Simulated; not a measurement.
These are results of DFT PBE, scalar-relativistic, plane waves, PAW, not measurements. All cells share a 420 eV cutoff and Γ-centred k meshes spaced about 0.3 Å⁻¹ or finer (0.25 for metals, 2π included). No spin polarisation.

Relaxed structures of YbSi2Os2, with energies over the first row. Coordination counts Si atoms around Os and Yb (those within 1.25 times the shortest such distance or 1.15 times the sum of covalent radii, 1.27 where that leaves under three; a plus sign parts nearer from farther groups).

| # | form | sites | V (Å³/atom) | coordination | ΔE (meV/atom) |
| --- | --- | --- | --- | --- | --- |
| 1 | I4/mmm | Yb 2a; Si 4e; Os 4d | 16.9 | Yb 8+2, Os 4 | 0 |
| 2 | I4/mmm | Yb 2a; Si 4d; Os 4e | 17.3 | Yb 8, Os 4 | 226 |

A further structure, relaxed alike:

```
Yb Si Os
1.0
     3.99321    0.00000    0.00000
    -1.99660    3.45822    0.00000
     0.00000    0.00000    6.68401
Yb Si Os
1 2 2
Cartesian
  0.0000 0.0000 0.0000
  0.0000 2.3055 1.8955
  1.9966 1.1527 4.7886
  0.0000 2.3055 4.3215
  1.9966 1.1527 2.3625
```

Question: Where does it fall in the ranking, and at what energy?

Answer: It is the highest, 327 meV/atom above row 1, with space group P-3m1 (No. 164) and 18.5 Å³/atom. Counting Si atoms around Os and Yb, this cell has Yb 6, Os 4 and row 1 has Yb 8+2, Os 4. Row 1 holds Si–Si pairs (shortest 2.49 Å); in this cell the shortest Si–Si distance is 3.70 Å. Around Yb lie 6 Si at 2.98 Å and 6 Os at 3.30 Å; Si is surrounded by 4 Os at 2.35–2.43 Å and 3 Yb at 2.98 Å; around Os lie 4 Si at 2.35–2.43 Å, 3 Os at 3.03 Å and 3 Yb at 3.30 Å.

Spin–orbit coupling, which can matter for Os, is left out. The 4f shell of Yb is treated without a Hubbard U. Trial moments fell under 0.15 μB along the way in I4/mmm and P-3m1; another start might hold them. With atoms moved at random, row 1 came back. Row 2 and the further cell had no clear such test and can be saddle points. Row 1 has the structure into which a cell as deposited in COD relaxes.

Wall time of the runs, where recorded: PBE single point (3 runs, 5 atoms), 14 to 26 s each on one thread; PBE cell relaxation (5 runs, 5 atoms), 32 to 62 s each on one thread; PBE phonon run, 1.7 min on 3 threads. They ran on Intel Xeon 6975P-C (Granite Rapids). Launch command of the longest: `dft run input.yaml --threads 3 --pin off --max-ram 7680MiB --backend cpu --events-out ev --progress --plain --runs-dir out`. This isn't a like-for-like benchmark. The hosts were shared, so the times are rough. The program was a development build.
